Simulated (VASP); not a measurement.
A run of VASP 6.6.1 is set up as follows.

INCAR

```
SYSTEM = Si
ALGO = Normal
EDIFF = 1E-5
EDIFFG = -0.03
ENCUT = 350
GGA = PS
IBRION = 2
ISIF = 2
ISMEAR = 0
ISPIN = 2
KPAR = 4
LASPH = .True.
LCHARG = .False.
LORBIT = 11
LREAL = Auto
LWAVE = .False.
MAGMOM = 0 0 0 0 0 0 0 0 0 0 0 0.75 0.75 0.75 0 0 0 0 0 0.75 0 0 0
NELECT = 91.0
NELM = 120
NSW = 40
PREC = Accurate
SIGMA = 0.03
```

Contents of KPOINTS:

```
k-points
0
Gamma
  2 3 3
  0 0 0
```

The input POSCAR:

```
Si
1.0
    0.0000000000      8.1555000000      8.1555000000
    5.4370000000      0.0000000000      5.4370000000
    5.4370000000      5.4370000000      0.0000000000
Si
23
Direct
    0.0000000000      0.0000000000      0.5000000000
    0.0000000000      0.5000000000      0.0000000000
    0.0000000000      0.5000000000      0.5000000000
    0.3333330000      0.0000000000      0.0000000000
    0.3333330000      0.0000000000      0.5000000000
    0.3333330000      0.5000000000      0.0000000000
    0.3333330000      0.5000000000      0.5000000000
    0.6666670000      0.0000000000      0.0000000000
    0.6666670000      0.0000000000      0.5000000000
    0.6666670000      0.5000000000      0.0000000000
    0.6666670000      0.5000000000      0.5000000000
    0.0833333333      0.1250000000      0.1250000000
    0.0833333333      0.1250000000      0.6250000000
    0.0833333333      0.6250000000      0.1250000000
    0.0833333333      0.6250000000      0.6250000000
    0.4166663333      0.1250000000      0.1250000000
    0.4166663333      0.1250000000      0.6250000000
    0.4166663333      0.6250000000      0.1250000000
    0.4166663333      0.6250000000      0.6250000000
    0.7500003333      0.1250000000      0.1250000000
    0.7500003333      0.1250000000      0.6250000000
    0.7500003333      0.6250000000      0.1250000000
    0.7500003333      0.6250000000      0.6250000000
```

Potentials or basis: VASP PAW PBE potentials, release 64 (Si).

Launch:

```bash
$ cat potpaw_PBE.64/Si/POTCAR > POTCAR
$ mpirun -np 4 vasp_std > vasp.out
```

Question: What does it give for the energy gained by relaxing?

Answer: 7.6 meV/atom.

Question: Estimate the net moment.

Answer: 0.00 μB per cell.

Question: Estimate the band gap on the k mesh.

Answer: None (metal or under the smearing width).

The path:
| step | energy change (eV) | largest force (eV/Å) | pressure (GPa) |
| --- | --- | --- | --- |
| 1 | 0.0000 | 0.5573 | -4.27 |
| 2 | -0.0451 | 0.2120 | -4.24 |
| 3 | -0.0556 | 0.2192 | -4.20 |
| 4 | -0.0719 | 0.1802 | -4.16 |
| 5 | -0.0776 | 0.1876 | -4.12 |
| 6 | -0.0932 | 0.1748 | -4.06 |
| 7 | -0.1055 | 0.2248 | -3.95 |
| 8 | -0.1159 | 0.1782 | -3.92 |
| 9 | -0.1333 | 0.1576 | -3.84 |
| 10 | -0.1345 | 0.1767 | -3.82 |
| 11 | -0.1422 | 0.1376 | -3.82 |
| 12 | -0.1448 | 0.1344 | -3.81 |
| 13 | -0.1516 | 0.1269 | -3.81 |
| 14 | -0.1558 | 0.1269 | -3.81 |
| 15 | -0.1626 | 0.0912 | -3.80 |
| 16 | -0.1643 | 0.1195 | -3.80 |
| 17 | -0.1677 | 0.0653 | -3.78 |
| 18 | -0.1677 | 0.0642 | -3.78 |
| 19 | -0.1692 | 0.0613 | -3.75 |
| 20 | -0.1693 | 0.0685 | -3.74 |
| 21 | -0.1707 | 0.0495 | -3.70 |
| 22 | -0.1718 | 0.0645 | -3.63 |
| 23 | -0.1731 | 0.0343 | -3.59 |
| 24 | -0.1734 | 0.0378 | -3.55 |
| 25 | -0.1740 | 0.0278 | -3.52 |

Caveat: the cell is charged against a uniform background, so pressure and absolute levels hang on convention; the PAW data sets were made with another functional, which shifts forces and pressure a little.

The PBEsol relaxation behind this (23 atoms in its input) took 21 min of wall time on 4 MPI ranks of Intel Xeon Platinum 8259CL (Skylake/Cascade Lake). The host was shared with other jobs.
